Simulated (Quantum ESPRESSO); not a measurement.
Runs of Quantum ESPRESSO 7.5 on LiBr. Symmetry: Fm-3m, No. 225, cubic system. The conventional cell has a = 5.501 Å, b = 5.501 Å, c = 5.501 Å, α = 90.00°, β = 90.00°, γ = 90.00°. Around Br (site symmetry m-3m) lie 6 Li at 2.75 Å. Around Li (site symmetry m-3m) lie 6 Br at 2.75 Å. 

```tsv
level	potentials or basis	k mesh	form of the LDA correlation	mesh quality	gap on the mesh (eV)	pressure (GPa)
AM05	PseudoDojo 0.4.1 SR PBE standard	6 × 6 × 6, shifted	-	not flagged	-	-0.3
WC	PseudoDojo 0.4.1 SR PBE standard	6 × 6 × 6, shifted	-	not flagged	-	(b)
PBEsol	PseudoDojo 0.4.1 SR PBEsol standard	6 × 6 × 6, shifted	-	not flagged	-	-1.3
BLYP	PseudoDojo 0.4.1 SR PBE standard	6 × 6 × 6, shifted	-	not flagged	-	1.8
PBEsol	PseudoDojo 0.4.1 SR PBEsol standard	8 × 8 × 8	-	not flagged	4.76	-1.3
LDA	PseudoDojo 0.4.1 SR LDA standard	6 × 6 × 6, shifted	PW92	not flagged	-	-2.8
PBEsol	PseudoDojo 0.4.1 SR PBEsol standard	4 × 4 × 4	-	coarse	4.76	(a)
PBEsol	PseudoDojo 0.4.1 SR PBEsol standard	10 × 10 × 10	-	not flagged	4.76	-1.3
```

Alike in all rows: task dielectric tensor; no spin polarisation; cell as given; cutoff (eV) 1007; smearing fermi-dirac 0.05 eV.

Q: Fill in the values left out.

A: (a) -1.2; (b) -1.1.

Caveats: some runs use coarse meshes; the potentials were made for another functional, which shifts forces and pressure (some runs); on a mesh that holds Γ this program's dielectric tensor can be off by some percent beyond the error of the mesh (some runs).

A k mesh can miss the band edges, and the runs leave out spin-orbit coupling on Br.

Timing: 8 timed runs behind this (inputs of 2 atoms) took 46 s to 5.1 min of wall time each (median 2 min), on one thread of Arm Neoverse V2 or Intel Xeon Platinum 8259CL (Skylake/Cascade Lake). The hosts were shared with other jobs.
